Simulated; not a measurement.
# Band gap from PBE to HSE06

Kohn-Sham gap and band edges on the k mesh of a periodic cell at fixed atoms; k points in fractions of the reciprocal cell vectors; the gap counts as zero where a band crosses the Fermi level or it is under half the smearing width; plane waves with PAW datasets, Gamma-centred k mesh. The results are calculated, by an electronic-structure code.

Settings of every row: dispersion none; spin none; wave cutoff 420 eV; occupations gaussian; smearing width 0.02 eV.

Limits: no spin-orbit coupling, which shifts gaps with heavier elements (BaS, TlI, MoPbO4); no spin polarisation, so any row whose d shell is partly filled may stand in the wrong state; cells from prototypes or lists of computed structures, which needn't be the stable phases (ZnO, ZnS, BaS, TlI, MgS, BeS, TiO2, MoPbO4).

Limits of some rows: coarse k mesh (ZnO, ZrS2, ZnS, BaS, BeS); stress loosely converged; odd k mesh can miss points on the zone edge (ZnS); xc potential rough in thin density (TlI, TiO2, MoPbO4).

Each row is one system, at the same atoms, with functional PBE and with HSE06. The rows are a selection: systems with far-off first values are left out. The two levels ran on different k meshes in 8 of the rows, so the shift holds some error of sampling there.

| row | formula | space group | atoms in the cell | V (Å³/atom) | k mesh, PBE | k mesh, HSE06 | PBE (eV) | HSE06 (eV) |
| --- | --- | --- | --- | --- | --- | --- | --- | --- |
| 1 | ZnO | Fmm2 (42) | 2 | 10.77 | 14x14x14 | 8x8x8 | 0.473 | 2.130 |
| 2 | ZrS₂ | P-3m1 (164) | 3 | 26.49 | 12x12x4 | 6x6x4 | 1.135 | ? |
| 3 | ZnS | P3_221 (154) | 6 | 19.72 | 6x6x8 | 3x3x6 | 1.897 | 3.095 |
| 4 | BaS | P-6m2 (187) | 2 | 32.83 | 6x6x8 | 6x6x4 | 2.038 | 2.972 |
| 5 | TlI | F-43m (216) | 2 | 62.76 | 6x6x6 | 4x4x4 | 2.706 | 3.367 |
| 6 | MgS | Fm-3m (225) | 2 | 17.88 | 8x8x8 | 6x6x6 | 2.757 | 3.766 |
| 7 | BeS | F-43m (216) | 2 | 14.49 | 8x8x8 | 6x6x6 | 3.145 | 4.095 |
| 8 | TiO₂ | Fd-3m (227) | 6 | 24.65 | 6x6x6 | 4x4x4 | 3.271 | 4.850 |
| 9 | MoPbO₄ | F-43m (216) | 6 | 37.36 | 4x4x4 | 4x4x4 | 3.741 | 4.768 |

Question: what band gap should ZrS₂ (row 2) have with HSE06?

Worked estimate. Take the shift, the second value less the first: 1.657, 1.198, 0.934, 0.661, 1.009, 0.950, 1.579, 1.027 eV in the shown rows, 1.1269 eV in the mean. Its slope on the first value, -0.142, is under 2.5 standard errors, so the mean serves, with a standard deviation of 0.338 eV. The shift is 1.127 eV, which gives 1.135 + 1.127 = 2.262 eV.

The calculation gave 1.949 eV, a shift of 0.814. The estimate is 0.313 eV too high, within two standard deviations; taking the first value unchanged would miss by 0.814 eV.

Wall times with 2 to 6 atoms in the input: PBE single point (9 runs), 11 s to 3.1 min each; HSE06 single point (9 runs), 51 s to 20 min each. They ran on one thread of various AMD EPYC, Arm Neoverse and Intel Xeon processors. Launch command of the longest: `dft run input.yaml --threads 1 --pin off --max-ram 2560MiB --backend cpu --events-out ev --progress --plain --runs-dir out`. This isn't a like-for-like benchmark. The hosts were shared, so the times are rough. The program was a development build.
